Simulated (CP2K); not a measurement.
# TiPd (Pm-3m) in CP2K: further runs

One crystal, TiPd, is run at these levels: PBE; tasks: single point.

Everything below comes from runs of CP2K 2026.2. Logs are shortened: lines on timing, memory, paths and dates and some standing lists are left out, and cuts for length are marked.

**1. The structure**

Symmetry: Pm-3m, No. 221, cubic system. Conventional cell: a = 3.180 Å, b = 3.180 Å, c = 3.180 Å, α = 90.00°, β = 90.00°, γ = 90.00°. Pd (site symmetry m-3m) is surrounded by 8 Ti at 2.75 Å. Around Ti (site symmetry m-3m) lie 8 Pd at 2.75 Å.

**2. Single point, PBE**

tipd_scf.inp reads:

```
&GLOBAL
  PROJECT tipd_scf
  RUN_TYPE ENERGY_FORCE
  PRINT_LEVEL LOW
&END GLOBAL
&FORCE_EVAL
  METHOD QS
  STRESS_TENSOR ANALYTICAL
  &DFT
    BASIS_SET_FILE_NAME BASIS_MOLOPT
    POTENTIAL_FILE_NAME GTH_POTENTIALS
    &MGRID
      CUTOFF 550
      REL_CUTOFF 60
      NGRIDS 4
    &END MGRID
    &QS
      METHOD GPW
      EPS_DEFAULT 1.0E-9
    &END QS
    &KPOINTS
      SCHEME MONKHORST-PACK 8 8 8
      GAMMA_CENTERED T
      SYMMETRY T
      SYMMETRY_BACKEND SPGLIB
    &END KPOINTS
    &SCF
      SCF_GUESS ATOMIC
      EPS_SCF 1.0E-6
      MAX_SCF 100
      ADDED_MOS 4
      CHOLESKY OFF
      EPS_EIGVAL 1.0E-7
      &DIAGONALIZATION ON
        ALGORITHM STANDARD
      &END DIAGONALIZATION
      &MIXING ON
        METHOD BROYDEN_MIXING
        ALPHA 0.4
        BETA 1.5
        NBUFFER 8
      &END MIXING
      &SMEAR ON
        METHOD FERMI_DIRAC
        ELECTRONIC_TEMPERATURE 580.23
      &END SMEAR
    &END SCF
    &XC
      &XC_FUNCTIONAL PBE
      &END XC_FUNCTIONAL
    &END XC
    &PRINT
      &KPOINTS ON
      &END KPOINTS
      &MULLIKEN ON
      &END MULLIKEN
      &MO ON
        ENERGIES T
        OCCUPATION_NUMBERS T
        &EACH
          QS_SCF 0
        &END EACH
        ADD_LAST NUMERIC
      &END MO
    &END PRINT
  &END DFT
  &SUBSYS
    &CELL
      A 3.1800000000 0.0000000000 0.0000000000
      B 0.0000000000 3.1800000000 0.0000000000
      C 0.0000000000 0.0000000000 3.1800000000
      PERIODIC XYZ
    &END CELL
    &COORD
      SCALED
      Pd  0.0000000000 0.0000000000 0.0000000000
      Ti  0.5000000000 0.5000000000 0.5000000000
    &END COORD
    &KIND Pd
      BASIS_SET SZV-MOLOPT-SR-GTH-q18
      POTENTIAL GTH-PBE-q18
    &END KIND
    &KIND Ti
      BASIS_SET SZV-MOLOPT-SR-GTH-q12
      POTENTIAL GTH-PBE-q12
    &END KIND
    &PRINT
      &ATOMIC_COORDINATES ON
      &END ATOMIC_COORDINATES
      &CELL ON
      &END CELL
    &END PRINT
  &END SUBSYS
  &PRINT
    &FORCES ON
    &END FORCES
    &STRESS_TENSOR ON
    &END STRESS_TENSOR
  &END PRINT
&END FORCE_EVAL
```

Potentials or basis: GTH_POTENTIALS Pd GTH-PBE-q18, Ti GTH-PBE-q12; SZV-MOLOPT-SR-GTH basis.

Launch:

```
OMP_NUM_THREADS=1 cp2k.psmp -i tipd_scf.inp -o tipd_scf.out
```

tipd_scf.out:

```text

 CP2K| version string:                                       CP2K version 2026.2
 CP2K| Input file name                                              tipd_scf.inp

 GLOBAL| Force Environment number                                              1
 GLOBAL| Basis set file name                                        BASIS_MOLOPT
 GLOBAL| Potential file name                                      GTH_POTENTIALS
 GLOBAL| MM Potential file name                                     MM_POTENTIAL
 GLOBAL| Coordinate file name                                      __STD_INPUT__
 GLOBAL| Method name                                                        CP2K
 GLOBAL| Project name                                                   tipd_scf
 GLOBAL| Run type                                                   ENERGY_FORCE
 GLOBAL| FFT library                                                       FFTW3
[... 6 lines left out ...]
 GLOBAL| Total number of message passing processes                             1
 GLOBAL| Number of threads for this process                                    1
 GLOBAL| CPU model name                                 Intel(R) Xeon(R) 6975P-C

 CELL| Volume [angstrom^3]:                                            32.157432
 CELL| Vector a [angstrom]:       3.180     0.000     0.000   |a| =     3.180000
 CELL| Vector b [angstrom]:       0.000     3.180     0.000   |b| =     3.180000
 CELL| Vector c [angstrom]:       0.000     0.000     3.180   |c| =     3.180000
 CELL| Angle (b,c), alpha [degree]:                                    90.000000
 CELL| Angle (a,c), beta  [degree]:                                    90.000000
 CELL| Angle (a,b), gamma [degree]:                                    90.000000
 CELL| Numerically orthorhombic:                                             YES
 CELL| Periodicity                                                           XYZ

 CELL_REF| Volume [angstrom^3]:                                        32.157432
 CELL_REF| Vector a [angstrom     3.180     0.000     0.000   |a| =     3.180000
 CELL_REF| Vector b [angstrom     0.000     3.180     0.000   |b| =     3.180000
 CELL_REF| Vector c [angstrom     0.000     0.000     3.180   |c| =     3.180000
 CELL_REF| Angle (b,c), alpha [degree]:                                90.000000
 CELL_REF| Angle (a,c), beta  [degree]:                                90.000000
 CELL_REF| Angle (a,b), gamma [degree]:                                90.000000
 CELL_REF| Numerically orthorhombic:                                         YES
 CELL_REF| Periodicity                                                       XYZ

[... 8 lines left out ...]
 TOTAL NUMBERS AND MAXIMUM NUMBERS

  Total number of            - Atomic kinds:                                   2
                             - Atoms:                                          2
                             - Shell sets:                                     2
                             - Shells:                                         7
                             - Primitive Cartesian functions:                 12
                             - Cartesian basis functions:                     21
                             - Spherical basis functions:                     19

  Maximum angular momentum of- Orbital basis functions:                        2
                             - Local part of the GTH pseudopotential:          2
                             - Non-local part of the GTH pseudopotential:      4

 MODULE QUICKSTEP: ATOMIC COORDINATES IN ANGSTROM

   Atom Kind Element         X             Y             Z       Z(eff)     Mass
      1    1 Pd   46      0.000000      0.000000      0.000000  18.0000 106.4200
      2    2 Ti   22      1.590000      1.590000      1.590000  12.0000  47.8670

 SCF PARAMETERS         Density guess:                                    ATOMIC
                        --------------------------------------------------------
                        max_scf:                                             100
[... 7 lines left out ...]
                        --------------------------------------------------------
                        level_shift [a.u.]:                             0.000000
                        added MOs                                         4    0
                        --------------------------------------------------------
                        Mixing method:                            BROYDEN_MIXING
                                                charge density mixing in g-space
                        --------------------------------------------------------
                        Smear method:                                FERMI_DIRAC
                        Electronic temperature [K]:                        580.2
                        Electronic temperature [a.u.]:                  1.84E-03
                        Accuracy threshold:                             1.00E-10
                        --------------------------------------------------------
                        No outer SCF

 *******************************************************************************
                                    Kpoints
 *******************************************************************************
 BRILLOUIN| K-point scheme                                        Monkhorst-Pack
 BRILLOUIN| K-Point grid                                             8    8    8
 BRILLOUIN| Gamma-centered k-point mesh                                     ON
 BRILLOUIN| K-point symmetry accuracy                               0.100000E-05
 BRILLOUIN| K-Point point group symmetrization                                ON
 BRILLOUIN| Symmetry backend                                             SPGLIB
 BRILLOUIN| Symmetry reduction method                                    SPGLIB
 BRILLOUIN| Wavefunction type                                            COMPLEX
 BRILLOUIN| List of Kpoints [2 Pi/Bohr]                                       35
 BRILLOUIN| Number           Weight            X              Y              Z
 BRILLOUIN|     1           0.01562       -0.37500       -0.37500       -0.37500
 BRILLOUIN|     2           0.04688       -0.37500       -0.37500       -0.25000
 BRILLOUIN|     3           0.04688       -0.37500       -0.37500       -0.12500
 BRILLOUIN|     4           0.02344       -0.37500       -0.37500        0.00000
 BRILLOUIN|     5           0.02344       -0.37500       -0.37500        0.50000
 BRILLOUIN|     6           0.04688       -0.37500       -0.25000       -0.25000
[... 27 lines left out ...]
 BRILLOUIN|    34           0.00586        0.00000        0.50000        0.50000
 BRILLOUIN|    35           0.00195        0.50000        0.50000        0.50000
 *******************************************************************************

 Extrapolation method: initial_guess

 Number of electrons:                                                         30
 Number of occupied orbitals:                                                 15
 Number of molecular orbitals:                                                19

 Number of orbital functions:                                                 19
 Number of independent orbital functions:                                     19

 SCF WAVEFUNCTION OPTIMIZATION

  Step     Update method      Time    Convergence         Total energy    Change
  ------------------------------------------------------------------------------
     1 NoMix/Diag. 0.40E+00    0.3     0.98508385      -185.7931034062 -1.86E+02
     2 Broy./Diag. 0.40E+00    0.3     0.86763621      -186.1084775269 -3.15E-01
     3 Broy./Diag. 0.40E+00    0.3     0.02269695      -184.6388771223  1.47E+00
     4 Broy./Diag. 0.40E+00    0.3     0.04191354      -184.9643046534 -3.25E-01
     5 Broy./Diag. 0.40E+00    0.3     0.01628771      -185.1995320523 -2.35E-01
     6 Broy./Diag. 0.40E+00    0.3     0.01175168      -185.2339873319 -3.45E-02
     7 Broy./Diag. 0.40E+00    0.3     0.00181677      -185.2282591862  5.73E-03
     8 Broy./Diag. 0.40E+00    0.3     0.00038557      -185.2275539041  7.05E-04
     9 Broy./Diag. 0.40E+00    0.3     0.00015207      -185.2260189635  1.53E-03
    10 Broy./Diag. 0.40E+00    0.4     0.00003708      -185.2259686529  5.03E-05
    11 Broy./Diag. 0.40E+00    0.3     0.00001111      -185.2259698709 -1.22E-06
    12 Broy./Diag. 0.40E+00    0.3     0.00000036      -185.2259808361 -1.10E-05

  *** SCF run converged in    12 steps ***

  Electronic density on regular grids:        -29.9999999274        0.0000000726
  Core density on regular grids:               29.9999999889       -0.0000000111
  Total charge density on r-space grids:        0.0000000615
  Total charge density g-space grids:           0.0000000615

  Overlap energy of the core charge distribution:               0.00000000000000
  Self energy of the core charge distribution:               -329.82276809710942
  Core Hamiltonian energy:                                     82.95534711268196
  Hartree energy:                                              82.07251986658213
  Exchange-correlation energy:                                -20.43021158986816
  Electronic entropic energy:                                  -0.00086812851557
  Fermi energy:                                                 0.62576188943287

  Total energy:                                              -185.22598083613909
  Total energy (extrapolated to T->0):                       -185.22554677188131

 MO| EIGENVALUES AND OCCUPATION NUMBERS FOR K POINT 1
 MO|
 MO|  Index      Eigenvalue [a.u.]        Eigenvalue [eV]             Occupation
 MO|      1              -2.730967             -74.313404               2.000000
 MO|      2              -1.468582             -39.962138               2.000000
 MO|      3              -1.325272             -36.062492               2.000000
 MO|      4              -1.325272             -36.062492               2.000000
 MO|      5              -1.325264             -36.062275               2.000000
 MO|      6              -0.554628             -15.092207               2.000000
[... 11 lines left out ...]
 MO|     18               0.710455              19.332452               0.000000
[... 311 lines left out ...]
 MO|      5              -1.323746             -36.020973               2.000000
 MO|      6              -0.554347             -15.084558               2.000000
[... 11 lines left out ...]
 MO|     18               0.706880              19.235194               0.000000
 MO|     19               0.840325              22.866406               0.000000
 MO| Sum:                                                              28.577847
 MO| E(Fermi):            0.625762 a.u.         17.027847 eV

 [... the levels of further k-points ...]

 !-----------------------------------------------------------------------------!
                     Mulliken Population Analysis

 #  Atom  Element  Kind  Atomic population                           Net charge
       1     Pd       1         17.613220                              0.386780
       2     Ti       2         12.386780                             -0.386780
 # Total charge                             30.000000                  0.000000

 !-----------------------------------------------------------------------------!

 ENERGY| Total FORCE_EVAL ( QS ) energy [hartree]           -185.225975314598287

 FORCES| Atomic forces [hartree/bohr]
 FORCES|   Atom     x               y               z               |f|
 FORCES|      1  1.31545767E-07  1.31547115E-07  1.31535774E-07   2.27838961E-07
 FORCES|      2 -1.19915652E-09 -1.20051138E-09 -1.18917068E-09   2.07203543E-09
 FORCES| Sum     1.30346611E-07  1.30346604E-07  1.30346603E-07
 FORCES| Total atomic force                                       2.25766944E-07

 STRESS| Analytical stress tensor [bar]
 STRESS|                        x                   y                   z
 STRESS|      x        5.65609067012E+04   7.98753203977E-02   7.98741096943E-02
 STRESS|      y        7.98753203977E-02   5.65609357416E+04   7.98902428035E-02
 STRESS|      z        7.98741096943E-02   7.98902428035E-02   5.65608184514E+04
 STRESS| 1/3 Trace                                             5.65608869647E+04
 STRESS| Determinant                                           1.80945852838E+14

 STRESS| Eigenvectors and eigenvalues of the analytical stress tensor [bar]
 STRESS|                        1                   2                   3
 STRESS| Eigenvalues   5.65607640000E+04   5.65608410529E+04   5.65610558414E+04
 STRESS|      x          -0.363368252212      0.717603827849      0.594144981920
 STRESS|      y          -0.248659482491     -0.689304623026      0.680461312965
 STRESS|      z           0.897848525672      0.099518254262      0.428910412577
```

It took 5.8 s on 1 thread of Intel Xeon 6975P-C (Granite Rapids), shared host; peak memory 0.25 GiB.

Results:

| Property | Result |
| --- | --- |
| Free energy | -5040.2551 eV |
| Pressure | 5.7 GPa |
| Band gap on the k mesh | none (metal or under the smearing width) |
| Mulliken charges | Pd +0.39; Ti -0.39 e |

Caveat: a minimal basis gives rough bond lengths, pressures and levels; Mulliken charges move with the basis; the basis of atomic orbitals isn't converged, which shifts pressures, moduli and gaps.

**3. Single point, PBE**

tipd_scf.inp: that of step 2 with these lines changed.

```diff
@@ -30,3 +30,3 @@
       MAX_SCF 100
-      ADDED_MOS 4
+      ADDED_MOS 16
       CHOLESKY OFF
@@ -79,3 +79,3 @@
     &KIND Pd
-      BASIS_SET SZV-MOLOPT-SR-GTH-q18
+      BASIS_SET DZVP-MOLOPT-SR-GTH-q18
       POTENTIAL GTH-PBE-q18
@@ -83,3 +83,3 @@
     &KIND Ti
-      BASIS_SET SZV-MOLOPT-SR-GTH-q12
+      BASIS_SET DZVP-MOLOPT-SR-GTH-q12
       POTENTIAL GTH-PBE-q12
```

Potentials or basis: GTH_POTENTIALS Pd GTH-PBE-q18, Ti GTH-PBE-q12; DZVP-MOLOPT-SR-GTH basis.

Launch:

```
OMP_NUM_THREADS=1 cp2k.psmp -i tipd_scf.inp -o tipd_scf.out
```

Run time: 26 s. Hardware: 1 thread of Intel Xeon 6975P-C (Granite Rapids), shared host; peak memory 0.31 GiB.

The run converged. Its results:

- Free energy: -5047.3329 eV
- Pressure: 0.0 GPa
- Band gap on the k mesh: none (metal or under the smearing width)
- Mulliken charges: Pd -0.49; Ti +0.49 e

Levels at points of the mesh, in eV from the Fermi level:
| k point | band 12 | band 13 | band 14 | band 15 | band 16 | band 17 | band 18 | band 19 |
| --- | --- | --- | --- | --- | --- | --- | --- | --- |
| (0.00, 0.00, 0.00) | -2.98 | -2.98 | -2.98 | 0.47 | 0.47 | 2.10 | 2.10 | 2.10 |
| (0.00, 0.00, 0.50) | -3.28 | -3.28 | -2.59 | -0.81 | -0.51 | 0.38 | 0.38 | 1.50 |
| (0.00, 0.50, 0.50) | -3.91 | -1.90 | -0.70 | 0.52 | 0.52 | 0.88 | 2.14 | 2.14 |
| (0.50, 0.50, 0.50) | -1.86 | -1.86 | -1.66 | -1.66 | -1.66 | 2.30 | 2.30 | 8.15 |

Caveat: Mulliken charges move with the basis; the basis of atomic orbitals isn't converged, which shifts pressures, moduli and gaps.
